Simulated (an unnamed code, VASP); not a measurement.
**CsI: VASP beside the unnamed code**

The input INCAR:

```
PREC = Accurate ; ENCUT = 600
EDIFF = 1E-7 ; ISMEAR = 0
SIGMA = 0.02 ; LREAL = False
LASPH = True ; NELM = 100
ALGO = Fast ; ISIF = 3
LWAVE = False ; LCHARG = False
GGA = PS ; IBRION = 2
NSW = 100 ; EDIFFG = -0.005
```

Contents of KPOINTS:

```
Automatic mesh
0
Gamma
  6 6 6
```

The input POSCAR:

```
CsI
1.0
    0.0000000000      3.9050812520      3.9050812520
    3.9050812520      0.0000000000      3.9050812520
    3.9050812520      3.9050812520      0.0000000000
Cs I
1 1
Direct
    0.0000000000      0.0000000000      0.0000000000
    0.5000000000      0.5000000000      0.5000000000
```

Input for the unnamed code:

```yaml
crystal:
  lattice:
    - [0.0, 3.905081252, 3.905081252]
    - [3.905081252, 0.0, 3.905081252]
    - [3.905081252, 3.905081252, 0.0]
  atoms:
    - { symbol: Cs, position: [0.0, 0.0, 0.0] }
    - { symbol: I, position: [0.5, 0.5, 0.5] }
basis:
  ecutwfc: 420
kpoints:
  mp_grid: { grid: [6, 6, 6] }
hamiltonian:
  xc: pbesol
scf:
  occupations: { method: gaussian, width: 0.02 }
output:
  forces: true
  stress: true
  eigenvalues: true
relax:
  adjacent_minimum: "off"
  f_tol: 0.005
  max_steps: 80
  cell: { stress_tol: 0.05 }
```

The cell comes from a database or a generator and needn't be the stable form of this composition.

Alike in both runs: task relaxation of cell and atoms; functional PBEsol; k mesh 6 × 6 × 6; occupations gaussian, width 0.02 eV; no spin polarisation.

```csv
,VASP,unnamed code
version,VASP 6.6.1,unnamed code
potentials or method,"VASP PAW PBE potentials, release 64 (Cs_sv, I)","scalar-relativistic, plane waves, PAW"
plane-wave cutoff (eV),600,420
valence electrons in the cell,16,26
```

```csv
,VASP,unnamed code,unnamed code less VASP
"gap on the k mesh at the Fermi level, each at its own relaxed structure (eV)",3.89,3.91,+0.018
relaxed volume (Å³/atom),55.86,55.69,-0.173
relaxed cell length with the largest relative difference (Å),5.406,5.401,-0.0056
energy change over the relaxation (meV/atom),-7,-7,-0.6
```

The two sets of potentials don't hold the same shells in valence.

Caveats: the PAW data sets were made with another functional, which shifts forces and pressure a little (VASP); spin-orbit coupling is left out, which moves the levels of the heavy elements. A k mesh can miss the band edges.

How long it took:

- unnamed code: 6.2 s of wall time on 2 threads (processor not recorded), started by `dft run input.yaml --threads 2 --pin off --max-ram 5120MiB --backend cpu --events-out ev --progress --plain --runs-dir out`.

Each time is that of a single run on a shared host, so it is rough. The unnamed code's time covers its whole relaxation, of 5 steps. The unnamed code was a development build.
